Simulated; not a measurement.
What does this script print? It uses the Python package of the program (0.2.0).

`fermi.py`:
```python
"""Area of the Fermi surface of YSn3."""

import dft
from pymatgen.core import Lattice, Structure
from pymatgen.io.ase import AseAtomsAdaptor

pmg_structure = Structure(
    Lattice([(4.666, 0.0, 0.0), (0.0, 4.666, 0.0), (0.0, 0.0, 4.666)]),
    ["Y", "Sn", "Sn", "Sn"],
    [
        (0.0, 0.0, 0.0),
        (0.0, 0.5, 0.5),
        (0.5, 0.0, 0.5),
        (0.5, 0.5, 0.0),
    ],
)
structure = dft.Crystal.from_ase(AseAtomsAdaptor.get_atoms(pmg_structure))

setup = (
    structure.calculation()
    .basis(600)
    .functional(dft.Functional.R2SCAN)
    .scf(tolerance=1e-07)
    .occupations("fermi_dirac")
    .kpoints(length=20)
    .eigenstates(nscf_kmesh=(8, 8, 8), level_slopes=True)
)
surface = setup.run().fermi_surface().to_plain()
for way, reading in surface.items():
    if reading:
        rho_lambda = [f"{v:.3e}" for v in reading["resistivity_times_mean_free_path_ohm_m2"]]
        print(f"{way:24s} area {reading['spin_summed_area_per_ang2']:8.3f} 1/A^2  rho*lambda (ohm m^2) {rho_lambda}")
```

```console
$ python fermi.py
DeckWarning: scf.convergence.dr2_threshold = 1e-7 eV is looser than 1e-11 eV, the default for `output.eigenstates.de_dk` on PAW and all-electron files: empty levels that such a close leaves unsettled can have slopes far off; leave [...]
by_tetrahedra            area   25.155 1/A^2  rho*lambda (ohm m^2) ['1.215e-15', '1.215e-15', '1.215e-15']
by_slopes                area   27.272 1/A^2  rho*lambda (ohm m^2) ['1.121e-15', '1.121e-15', '1.121e-15']
on_every_second_point    area   15.225 1/A^2  rho*lambda (ohm m^2) ['2.008e-15', '2.008e-15', '2.008e-15']
```
(Warnings from the package without file and line, shortened.)

Notes:
- No spin polarisation was allowed.
- The mesh is modest for a metal, so energies can be off by several to tens of meV an atom and pressures by half a GPa or more; differences at equal mesh fare better.
- The structure is a deposited one; some such entries were measured under pressure or heat, so a shift against it needn't be the functional's error alone.
- The three readings differ by the mesh error.
- It ran for 19 s on 1 thread of Arm Neoverse V1, on a shared host, peak memory 0.7 GiB.

(Lines on the test bed's own set-up are left out of the output.)
